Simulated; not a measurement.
**CsO2: squeezing one contact**

The task here is to estimate one member of a computed series from the others.

Method: DFT PBE, with the methods named in each step.

1 further run of the same task is left out (it didn't finish).

## Starting point

Symmetry: I4/mmm, No. 139, tetragonal system. Conventional cell: a = 4.477 Å, b = 4.477 Å, c = 7.350 Å, α = 90.00°, β = 90.00°, γ = 90.00°. Around Cs (site symmetry 4/mmm) lie 10 O at 3.08 to 3.22 Å. O (site symmetry 4mm) is surrounded by 1 O at 1.19 Å.

As a file:

```cif
data_structure
_symmetry_space_group_name_H-M 'P 1'
_symmetry_Int_Tables_number 1
_cell_length_a 4.8505
_cell_length_b 4.8505
_cell_length_c 4.8505
_cell_angle_alpha 125.032
_cell_angle_beta 125.032
_cell_angle_gamma 81.485
_cell_volume 73.66
loop_
_atom_site_label
_atom_site_type_symbol
_atom_site_fract_x
_atom_site_fract_y
_atom_site_fract_z
_atom_site_occupancy
Cs1 Cs 0.00000 0.00000 0.00000 1
O1 O 0.41890 0.41890 0.00000 1
O2 O 0.58110 0.58110 0.00000 1
```

Atoms are numbered in the order of the input: Cs1, O2, O3.

The first run:

input.yaml

```yaml
crystal:
  lattice:
    - [-2.2385, 2.2385, 3.675]
    - [2.2385, -2.2385, 3.675]
    - [2.2385, 2.2385, -3.675]
  atoms:
    - { symbol: Cs, position: [0.0, 0.0, 0.0] }
    - { symbol: O, position: [0.4189, 0.4189, 0.0] }
    - { symbol: O, position: [0.5811, 0.5811, 0.0] }
kpoints:
  mp_grid: { grid: [7, 7, 7] }
scf:
  occupations: { method: fermi_dirac, width: 0.03 }
hamiltonian:
  xc: pbe
  pseudopotentials: { kind: paw }
output:
  forces: true
  stress: true
  eigenvalues: true
  efg: { contact_densities: true }
  populations: true
  write_density: true
  write_potential: true
  elf: true
  volumetric_format: npy
```

Run with:

```
dft run input.yaml --threads 1 --pin off --max-ram 3072MiB --backend cpu --events-out ev --progress --plain --runs-dir out
```

Among the steps run: Shortest bond scaled by 1, PAW; Shortest bond scaled by 1.05, PAW; Shortest bond scaled by 0.95, PAW; Shortest bond scaled by 0.9, PAW; Shortest bond scaled by 0.8, PAW; Shortest bond scaled by 0.8, PAW (level accurate).

One of the session's tables, all rows but one given; the rest of the session is left out.

| method | length (Å) | F from the given length (eV/cell) | force along the bond (eV/Å) | pressure (GPa) | largest force (eV/Å) |
| --- | --- | --- | --- | --- | --- |
| PAW | 0.954 | 6.744 | 60.605 | 41.01 | 60.605 |
| PAW | 1.073 | ? | ? | ? | ? |
| PAW | 1.133 | 0.732 | 15.742 | 12.15 | 15.742 |
| PAW | 1.192 | 0.000 | 9.211 | 7.36 | 9.211 |
| PAW | 1.252 | -0.403 | 4.582 | 3.75 | 4.582 |
| PAW (level accurate) | 0.954 | – | 59.267 | 40.06 | 59.267 |

Q: Estimate the row for PAW, 1.073 from the others.

**Answer.** F from the given length (eV/cell): 1.933; force along the bond (eV/Å): 25.142; pressure (GPa): 18.65; largest force (eV/Å): 25.142.

To keep in mind: CsO2 has an odd count of electrons, so a run without spin can force a false metal and spoil its energy. Warnings in the runs' records: gradients without spin orbit.

Time and hardware: 6 timed runs behind this (inputs of 3 atoms) needed 5.8 to 15 s of wall time each (median 5.9 s), on one thread of Intel Xeon Platinum 8259CL (Skylake/Cascade Lake). The hosts were shared, so the times are rough. The program was a development build.
